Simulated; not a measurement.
Level of theory: DFT PBE, scalar-relativistic, plane waves, PAW, and for the lanthanide a 4f-in-core norm-conserving potential. Settings: cutoff 770 eV, Γ-centred meshes spaced at most about 0.3 Å⁻¹ (2π included), Gaussian smearing. No spin polarisation.

These are static total energies at zero pressure.

Problem. Order these relaxed structures of RbErSe2 by energy, lowest first, with the energy over the lowest of them.
A.

```cif
data_structure
_symmetry_space_group_name_H-M 'P4/nmm:1'
_symmetry_Int_Tables_number 129
_cell_length_a 5.2511
_cell_length_b 5.2511
_cell_length_c 11.0280
_cell_angle_alpha 90.000
_cell_angle_beta 90.000
_cell_angle_gamma 90.000
_cell_volume 304.09
loop_
_atom_site_label
_atom_site_type_symbol
_atom_site_symmetry_multiplicity
_atom_site_Wyckoff_symbol
_atom_site_fract_x
_atom_site_fract_y
_atom_site_fract_z
_atom_site_occupancy
Rb1 Rb 2 c 0.00000 0.50000 0.35780 1
Er1 Er 2 c 0.00000 0.50000 0.90486 1
Se1 Se 2 c 0.00000 0.50000 0.67196 1
Se2 Se 2 a 0.00000 0.00000 0.00000 1
```

B.

```cif
data_structure
_symmetry_space_group_name_H-M 'P-3m1'
_symmetry_Int_Tables_number 164
_cell_length_a 4.1806
_cell_length_b 4.1806
_cell_length_c 8.1715
_cell_angle_alpha 90.000
_cell_angle_beta 90.000
_cell_angle_gamma 120.000
_cell_volume 123.68
loop_
_atom_site_label
_atom_site_type_symbol
_atom_site_symmetry_multiplicity
_atom_site_Wyckoff_symbol
_atom_site_fract_x
_atom_site_fract_y
_atom_site_fract_z
_atom_site_occupancy
Rb1 Rb 1 b 0.00000 0.00000 0.50000 1
Er1 Er 1 a 0.00000 0.00000 0.00000 1
Se1 Se 2 d 0.33333 0.66667 0.19219 1
```

C.

```cif
data_structure
_symmetry_space_group_name_H-M 'Pmmn:1'
_symmetry_Int_Tables_number 59
_cell_length_a 4.1429
_cell_length_b 6.1086
_cell_length_c 9.6893
_cell_angle_alpha 90.000
_cell_angle_beta 90.000
_cell_angle_gamma 90.000
_cell_volume 245.21
loop_
_atom_site_label
_atom_site_type_symbol
_atom_site_symmetry_multiplicity
_atom_site_Wyckoff_symbol
_atom_site_fract_x
_atom_site_fract_y
_atom_site_fract_z
_atom_site_occupancy
Rb1 Rb 2 a 0.50000 0.50000 0.39741 1
Er1 Er 2 a 0.50000 0.50000 0.88918 1
Se1 Se 2 b 0.50000 0.00000 0.30323 1
Se2 Se 2 b 0.00000 0.50000 0.09566 1
```

Solution. B (0 meV/atom), C (46 meV/atom), A (125 meV/atom). Forms: B P-3m1; C Pmmn; A P4/nmm. Counting Se atoms around Er and Rb (those within 1.25 times the shortest such distance or 1.15 times the sum of covalent radii, 1.27 where that leaves under three; a plus sign parts nearer from farther groups): B has Rb 6, Er 6; C has Rb 2+4, Er 6; A has Rb 5, Er 1+4. All come from invented guesses. The lowest form computed isn't among them: it has Rb and Er ordered on rock salt sites, space group R-3m (No. 166), 30.6 Å³/atom, is reached from a measured cell (COD) and lies 31 meV/atom below the best shown.

Cells relaxed within their symmetry can be saddle points. Some types were kept out of the candidates beforehand, so the set may lack a known form.

The lanthanide is trivalent by construction, without f bands, f moments or other valences.
